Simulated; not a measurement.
# Li$_{3}$BrO, settings compared

input.yaml:

```yaml
crystal:
  lattice:
    - [4.088872, 0.0, 0.0]
    - [0.0, 4.088872, 0.0]
    - [0.0, 0.0, 4.088872]
  atoms:
    - { symbol: Li, position: [0.5, 0.0, 0.0] }
    - { symbol: Li, position: [0.0, 0.5, 0.0] }
    - { symbol: Li, position: [0.0, 0.0, 0.5] }
    - { symbol: Br, position: [0.5, 0.5, 0.5] }
    - { symbol: O, position: [0.0, 0.0, 0.0] }
  symmetry: { tolerance: 0.0003 }
kpoints:
  mp_grid: { grid: [5, 5, 5], shift: [0, 0, 0] }
magnetization:
  spin_polarized: false
scf:
  occupations: { method: methfessel_paxton, width: 0.051 }
hamiltonian:
  pseudopotentials: { kind: paw }
  xc: lda
basis:
  ecutwfc: 420
output:
  forces: true
  stress: true
  eigenvalues: true
```

The command:

```bash
dft run input.yaml --threads 1 --pin off --max-ram 2560MiB --backend cpu --events-out ev --progress --plain --runs-dir out
```

Origin of the cell: a database entry, scaled a little.

Output of this run (shortened):

```
Pseudopotentials: kind: paw
Pseudopotential: Li, paw, valence charge 3, recommended cutoff 420 eV (normal), Li.paw
Pseudopotential: Br, paw, valence charge 7, recommended cutoff 420 eV (normal), Br.paw
Pseudopotential: O, paw, valence charge 6, recommended cutoff 420 eV (normal), O.paw
Functional definition: SPW92
  exchange = slater_x
  correlation = pw_c
Crystal: 5 atoms, lattice volume = 68.361 Å³
Basis set: ecut = 420 eV, 1357 PW (Γ)
Bands: 16, of which v1, the nominal top of the filled ones, is band 11 counted from 1 (10 counted from 0)
Symmetry: 48 space group operations
Space group: Pm-3m (ITA 221), of the structure as read, at distance tolerance 1.2e-3 Å
k-points: 10 of 125
[… 7 lines left out …]
Initial density: superposition of atomic densities (neutral atoms: chi_scale 0, normalization atom), corrected by the library's trained network
Functional: x = slater, c = lda
SCF iter   1: F=—  HF=-3860.218910 eV  Δρ=1.04e-2  dr2=6.66e-2
SCF iter   2: F=—  HF=-3860.195666 eV  S|Δr|=    0.00e0  Δρ=5.32e-3  dr2=1.04e-2  defer=9
SCF iter   3: F=—  HF=-3860.191613 eV  S|Δr|=    0.00e0  Δρ=1.93e-3  dr2=2.19e-3
SCF iter   4: F=—  HF=-3860.190847 eV  S|Δr|=    0.00e0  Δρ=8.33e-4  dr2=3.98e-4
SCF iter   5: F=—  HF=-3860.190699 eV  S|Δr|=    0.00e0  Δρ=1.66e-4  dr2=1.80e-5
SCF iter   6: F=—  HF=-3860.190691 eV  S|Δr|=    0.00e0  Δρ=1.68e-5  dr2=1.95e-7
SCF iter   7: F=-3860.190691 eV  HF=-3860.190691 eV  S|Δr|=    0.00e0  Δρ=1.47e-6  dr2=1.55e-9
SCF 1 converged in 7 iterations: F = -3860.190691 eV  dr2 = 1.55e-9
SCF converged after 7 iterations
Stability not checked: this state was not tested for a lower state beside it, because cold or Methfessel-Paxton smearing, or corrected tetrahedra, fill the levels in a way that the test cannot read (fill_not_monotonic; […]
Free energy (F): -3860.190691 eV
Harris-Foulkes:  -3860.190691 eV  (|F-HF|=3.03e-10)
Internal energy: -3860.190691 eV  (E = F + TS)
E sigma→0 (E₀):  -3860.190691 eV
Fermi energy:    4.578891 eV
--- Per-component energies (eV) ---
  E_band       = -276.387787
  E_kinetic    = 373.344607
  E_local      = -942.806614  (includes V_loc(G=0)·N_el)
  E_nonlocal   = 22.590817
  E_hartree    = 297.426157
  E_xc         = -367.056315
  E_vxc        = -241.520046  (∫ρ·V_xc dr)
  E_paw        = -2362.954370  (= ΣΔE_a)
  E_vpaw       = -82.851492  (= ΣTr[D̂ρ^β])
  E_aug_tail   = 0.002560  (compensation charges beyond the density's cutoff)
  E_ewald      = -881.040965
  E_core_change = 0.303433  (= ΣΔE_core)
  E_smearing   = -0.000000  (= −TS)
  Σ components = -3860.190691   (vs F -3860.190691, Δ=0.00e0)
--- Forces (eV/Å), atoms counted from 1 ---
  atom   1  Li    -0.000000    -0.000000     0.000000
  atom   2  Li     0.000000    -0.000000     0.000000
  atom   3  Li     0.000000     0.000000    -0.000000
  atom   4  Br     0.000000    -0.000000     0.000000
  atom   5  O     -0.000000     0.000000    -0.000000
  max |Σ_I F_I| component: 0.0 eV/Å
--- Stress (GPa, compression-positive) ---
       -7.046791      -0.000000       0.000000
       -0.000000      -7.046791       0.000000
       -0.000000       0.000000      -7.046791
  P = ⅓ Tr σ = -7.0468 GPa (-70.468 kbar)
```

The same input was run again with these changes:

1. `scf.convergence.dr2_threshold` default → 1.0e-09; `kpoints.mp_grid.grid` [5, 5, 5] → [4, 4, 4]
2. `scf.lower_state_search` default → standard
3. `scf.mixing.algorithm` default → broyden; `scf.mixing.beta` default → 0.9; `basis.xc_grid` default → 2
4. `scf.occupations.method` methfessel_paxton → fermi_dirac; `scf.occupations.width` 0.051 → 0.01

```
 run        end  SCF iterations  P (GPa)  max force component (eV/Å)  moment (μB)  ΔE(σ→0) (meV/atom)
base  converged               7    -7.05                       0.000            –                   0
   1  converged               8    -7.03                       0.000            –                0.35
   2  converged               7    -7.05                       0.000            –                0.00
   3  converged               6    -7.05                       0.000            –                0.00
   4  converged               7    -7.05                       0.000            –                0.00
```

Energies are compared only where functional, datasets, charge and starting cell are the same.

The base run took 0.58 s on 1 thread of Intel(R) Xeon(R) 6975P-C (Granite Rapids), with other jobs on the host, peak memory 0.35 GiB, from the program's own first density.
